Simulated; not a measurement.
# Li3Au (111): surface energy and levels

This session takes Li3Au and sets out to compute energy, relaxation and work function or band edges of the (111) face.

Method: DFT PBEsol, scalar-relativistic, plane waves, PAW.

2 further runs of the same task are left out: 2 set aside as unsound or not needed.

**1. The starting structure**

It takes space group Fm-3m (No. 225, cubic). The conventional cell has a = 6.218 Å, b = 6.218 Å, c = 6.218 Å, α = 90.00°, β = 90.00°, γ = 90.00°. Around Li (site symmetry -43m) lie 4 Li at 2.69 Å and 4 Au at 2.69 Å. Li (site symmetry m-3m) has 8 Li at 2.69 Å as nearest neighbours. Au (site symmetry m-3m) is surrounded by 8 Li at 2.69 Å.

Structure file:

```cif
data_structure
_symmetry_space_group_name_H-M 'P 1'
_symmetry_Int_Tables_number 1
_cell_length_a 4.3971
_cell_length_b 4.3971
_cell_length_c 4.3971
_cell_angle_alpha 60.000
_cell_angle_beta 60.000
_cell_angle_gamma 60.000
_cell_volume 60.11
loop_
_atom_site_label
_atom_site_type_symbol
_atom_site_fract_x
_atom_site_fract_y
_atom_site_fract_z
_atom_site_occupancy
Li1 Li 0.25000 0.25000 0.25000 1
Li2 Li 0.75000 0.75000 0.75000 1
Li3 Li 0.50000 0.50000 0.50000 1
Au1 Au 0.00000 0.00000 0.00000 1
```

This cell was relaxed beforehand with the same method: volume 15.03 Å³/atom, gap on the mesh none (metal).

**2. Bulk reference on the slab's mesh**

input.yaml

```yaml
crystal:
  lattice:
    - [4.3970540107, 0.0, 0.0]
    - [-2.1985270053, 3.807960475, 0.0]
    - [2.1985270053, 1.2693201583, 3.5901795659]
  atoms:
    - { symbol: Li, position: [0.5, 0.75, 0.75] }
    - { symbol: Li, position: [0.5, 0.25, 0.25] }
    - { symbol: Li, position: [0.0, 0.5, 0.5] }
    - { symbol: Au, position: [0.0, 0.0, 0.0] }
basis:
  ecutwfc: 420
kpoints:
  mp_grid: { grid: [9, 9, 10] }
hamiltonian:
  xc: pbesol
scf:
  occupations: { method: gaussian, width: 0.1 }
output:
  forces: true
  stress: true
  eigenvalues: true
```

On the command line:

```console
> dft run input.yaml --threads 2 --pin off --max-ram 5632MiB --backend cpu --events-out ev --progress --plain --runs-dir out
```

The log of the run (excerpt; [...] marks lines left out):

```text
[...]
SCF converged after 6 iterations
Free energy (F): -13617.566022 eV
[...]
E sigma→0 (E₀):  -13617.562536 eV
Entropy (-TS):   -0.006972 eV (-1.743 meV/atom)
Fermi energy:    7.351057 eV
[...]
--- Forces (eV/Å), atoms counted from 1 ---
  atom   1  Li    -0.00021898    -0.00012643    -0.00042991
  atom   2  Li     0.00021898     0.00012643     0.00042991
  atom   3  Li     0.00000000     0.00000000     0.00000000
  atom   4  Au     0.00000000    -0.00000000     0.00000000
[...]
--- Stress (GPa, compression-positive) ---
       -0.003616      -0.058819      -0.080288
       -0.058819       0.064302      -0.046354
       -0.080288      -0.046354      -0.019706
  P = ⅓ Tr σ = 0.0137 GPa (0.137 kbar)
--- Band table (eV; the first three rows and the last of 230) ---
  k-point 0: bands = ["-98.4233", "-49.7900", "-49.7888", "-49.7870", "-38.3615", "-37.7842", "-37.7683", "1.2474", "2.7736", "2.7757", "2.7768", "3.1696", "3.1723", "11.4075", "11.4079", "11.4114", "13.3354", "13.3381"]
[...]
```

It took 6.2 s on 2 threads of Arm Neoverse V2, shared host; peak memory 0.46 GiB.

**3. A further run, with the input changed**

Edit input.yaml of step 2 so:

```diff
@@ -18,5 +18,7 @@
   occupations: { method: gaussian, width: 0.1 }
+  mixing: { algorithm: broyden, beta: 0.95, ndim: 1, preconditioner: none }
+  max_iter: 80
 output:
   forces: true
+  eigenvalues: true
   stress: true
-  eigenvalues: true
```

On the command line:

```console
> dft run input.yaml --threads 2 --pin off --max-ram 5632MiB --backend cpu --events-out ev --progress --plain --runs-dir out
```

The log of the run (excerpt; [...] marks lines left out):

```text
Warning: crystal.symmetry: narrowed to the stabiliser of the k-point mesh — unitary ops 48 → 4; excluded 44 operations that carry a point of the 9×9×10 mesh (shift [0, 0, 0]) off the mesh (the run samples exactly the mesh kpoints.mp_grid names, as under crystal.symmetry.detect: false, and [...]
Warning: RAYON_NUM_THREADS=2 ignored (pool sized by the plan → 2); use --threads N
[...]
Pseudopotentials: kind: paw
Pseudopotential: Li, paw, valence charge 3, recommended cutoff 420 eV (normal), Li.paw
Pseudopotential: Au, paw, valence charge 19, recommended cutoff 420 eV (normal), Au.paw
[...]
  atom   2  Li     0.00026122     0.00015082     0.00043079
  atom   3  Li     0.00000000     0.00000000     0.00000000
  atom   4  Au     0.00000000    -0.00000000     0.00000000
[...]
--- Stress (GPa, compression-positive) ---
       -0.003767      -0.058859      -0.080568
       -0.058859       0.064198      -0.046516
       -0.080568      -0.046516      -0.019849
  P = ⅓ Tr σ = 0.0135 GPa (0.135 kbar)
--- Band table (eV; the first three rows and the last of 230) ---
  k-point 0: bands = ["-98.4235", "-49.7902", "-49.7890", "-49.7873", "-38.3616", "-37.7837", "-37.7678", "1.2474", "2.7734", "2.7755", "2.7766", "3.1694", "3.1721", "11.4075", "11.4079", "11.4113", "13.3355", "13.3381"]
[...]
```

It took 6.8 s on 2 threads of Arm Neoverse V2, shared host; peak memory 0.45 GiB.

**4. A look at that input**

The run converged and reported no error, with warnings (symmetry narrowed by mesh). Its log warns: «crystal.symmetry: narrowed to the stabiliser of the k-point mesh — unitary ops 48 → 4; excluded 44 operations that carry a point of the 9×9×10 mesh (shift [0, 0 ...»

In the input, scf.mixing.algorithm is broyden; scf.mixing.beta is 0.95; scf.mixing.ndim is 1; scf.mixing.preconditioner is none. The risk: mixing too aggressive. No harm here: the energy lies within 1 meV an atom of the sound run's. Several mixing settings were changed at once, so this run can't tell how much each is to blame.

The way back: delete scf.mixing.algorithm, scf.mixing.beta, scf.mixing.ndim and scf.mixing.preconditioner (the default then holds).

| run | ending | energy change | pressure (GPa) | gap (eV) | force (eV/Å) | cycles | time |
| --- | --- | --- | --- | --- | --- | --- | --- |
| step 2 | converged | 0 | 0.0 | 0.00 | 0.00 | 6 | 6.2 s |
| altered | converged | 0.0 meV/atom | 0.0 | 0.00 | 0.00 | 7 | 6.8 s |

The changed mixing doesn't alter the result here (within 0.5 meV/atom). Cost: 7 SCF cycles against 6.

Bulk reference and slab share their plane, in-plane mesh and smearing. Its energy with the smearing taken to zero: -3404.3906 eV/atom.

**5. The (111) slab**

Miller indices refer to the conventional cell of the relaxed bulk, Fm-3m (No. 225): a = 6.218 Å, b = 6.218 Å, c = 6.218 Å, α = 90.00°, β = 90.00°, γ = 90.00°.

Cut from the relaxed bulk: a (111) slab, 9.9 Å thick as cut, with 15 Å of vacuum; its outer planes are Li (top) and Li (bottom).

The slab as cut. Its planes from the bottom up:

| plane | atoms per cell | height over the lowest (Å) |
| --- | --- | --- |
| 1 | Li | 0.00 |
| 2 | Li | 0.90 |
| 3 | Au | 1.80 |
| 4 | Li | 2.69 |
| 5 | Li | 3.59 |
| 6 | Li | 4.49 |
| 7 | Au | 5.39 |
| 8 | Li | 6.28 |
| 9 | Li | 7.18 |
| 10 | Li | 8.08 |
| 11 | Au | 8.98 |
| 12 | Li | 9.87 |

(Continued in part 2 of 3.)
